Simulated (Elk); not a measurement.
# Momentum density of Re (P6_3/mmc)

```
CELL_PARAMETERS angstrom
2.76080 0.00000 0.00000
-1.38040 2.39092 0.00000
0.00000 0.00000 4.45820
ATOMIC_POSITIONS crystal
Re 0.33333 0.66667 0.25000
Re 0.66667 0.33333 0.75000
```

Conventional cell: a = 2.761 Å, b = 2.761 Å, c = 4.458 Å, α = 90.00°, β = 90.00°, γ = 120.00°. Re (atom 1) is surrounded by 12 Re at 2.74 to 2.76 Å.

Level of theory, where no other is named: LDA, all-electron APW+lo in Elk 11.2.3 with local patches, scalar-relativistic. k mesh 12×12×6, Fermi-Dirac smearing of 0.027 eV, RKmax 7.5. Cell and positions are as listed in the database, not relaxed.

The momentum density of the 58 electrons in bands (cores left out) is summed up to 8 bohr⁻¹ and integrated over planes: J(p) = ∬ ρ(p) d²p⊥, in electrons a cell per bohr⁻¹, impulse approximation, no correlation correction.

(1) What are the directional profiles (Cartesian directions)?

(2) How many electrons have |p| along the first direction under 4 bohr⁻¹?

## Answers

(1) 

```
p (bohr⁻¹)    J[x]    J[y]    J[z]
      0.00  12.983  12.720  12.409
      0.25  12.372  12.363  12.228
      0.50  11.301  11.423  11.630
      0.75  10.139  10.189  10.489
      1.00   8.656   8.525   8.610
      1.25   6.652   6.819   6.511
      1.50   5.243   5.083   5.180
      1.75   3.763   3.738   3.751
      2.00   2.994   3.110   3.083
      2.25   2.621   2.627   2.643
      2.50   2.294   2.253   2.250
      2.75   2.022   2.010   1.997
      3.00   1.810   1.822   1.832
      3.25   1.696   1.698   1.696
      3.50   1.597   1.596   1.592
      3.75   1.490   1.492   1.495
      4.00   1.388   1.388   1.387
```

(2) Twice the area under J[x] is 40.92 (the cutoff trims the planes, and the coarse grid in p adds an error of a per cent or so) of 58; the rest lies at higher momentum, in the tails that orthogonality to the cores and any tightly bound shells give, or beyond the cutoff.

Keep in mind: no spin-orbit coupling on heavy atoms; this read-out of Elk was held against a second program or published values on a few crystals only; momentum cutoff trims the tails of tight shells; anisotropy of a metal carries mesh noise.

Run time: the Elk run behind this (2 atoms in its input, one SCF iteration) needed 2.5 min on one thread of Arm Neoverse V1. The command was `OMP_NUM_THREADS=1 elk`. The host was shared with other jobs.
